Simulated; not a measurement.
# BaC2: band structure with r2SCAN

The system is BaC2.

```
Ba C
1.0
    -2.20352    2.20352    3.63449
     2.20352   -2.20352    3.63449
     2.20352    2.20352   -3.63449
Ba C
1 2
Cartesian
  0.0000 0.0000 0.0000
  0.0000 0.0000 3.0020
  0.0000 0.0000 4.2670
```

The cell comes from a database or a generator and needn't be the stable form of this composition.

```yaml
Program: an electronic-structure code
Task: band structure
Functional: r2SCAN
Potentials_or_basis: built-in PAW
Cutoff: "500 eV (not typed: the program's choice for these potentials)"
k_mesh: 9 × 9 × 9
Occupations: fermi-dirac, width 0.05 eV
Spin: no spin polarisation
Path: "[[\"G\", \"X\", \"Y\", \"S\", \"G\", \"Z\", \"S1\", \"N\", \"P\", \"Y1\", \"Z\"], [\"X\", \"P\"]]"
Points_for_each_segment_of_the_path: 14
```

| Item | Value |
| --- | --- |
| Pressure | -1.3 GPa |
| Largest force | 0.719 eV/Å |
| Band gap on the k mesh | 2.00 eV, indirect (least direct gap 2.69 eV) |
| Band gap along the path | 1.97 eV, indirect (least direct gap 2.63 eV) |

Forces in eV/Å, atoms in the order of the input:
```
Ba   0.000  0.000  0.000
C    0.000  0.000  0.719
C    0.000  0.000 -0.719
```

Stress tensor (GPa, compression positive):
```
-0.68  0.00  0.00
 0.00 -0.68  0.00
 0.00  0.00 -2.59
```

Levels at the corners of the path, in eV from the valence-band top:
```
point  band 6  band 7  band 8  band 9  band 10  band 11  band 12  band 13
    Γ   -2.80   -1.60   -0.74   -0.74     3.71     3.71     4.36     5.44
    X   -2.91   -1.10   -0.77   -0.67     1.97     6.07     7.07     8.17
    Y   -3.07   -1.44   -1.10   -0.44     3.18     6.09     6.32     7.63
    S   -3.17   -1.62   -1.32   -0.34     4.85     5.36     6.30     7.44
    Γ   -2.80   -1.60   -0.74   -0.74     3.71     3.71     4.36     5.44
    Z   -3.18   -0.89   -0.89   -0.19     3.27     6.78     7.01     7.01
   S1   -3.17   -1.62   -1.32   -0.34     4.85     5.36     6.30     7.44
    N   -3.63   -1.84   -1.50    0.00     5.02     5.92     5.97     6.67
    P   -3.39   -1.00   -1.00   -0.01     3.51     3.51     7.31     8.33
   Y1   -3.07   -1.44   -1.10   -0.44     3.18     6.09     6.32     7.63
    Z   -3.18   -0.89   -0.89   -0.19     3.27     6.78     7.01     7.01
    X   -2.91   -1.10   -0.77   -0.67     1.97     6.07     7.07     8.17
    P   -3.39   -1.00   -1.00   -0.01     3.51     3.51     7.31     8.33
```

Run time: 12 s on 2 threads of Arm Neoverse V2 (shared host), peak memory 0.59 GiB.

Caveat: spin-orbit coupling is left out, which moves the levels of the heavy elements; the PAW data sets come from PBE, with cores solved anew for the run's functional, which leaves a small shift of forces and pressure. r2SCAN opens gaps a little over a GGA but as a rule still falls short of measured ones.
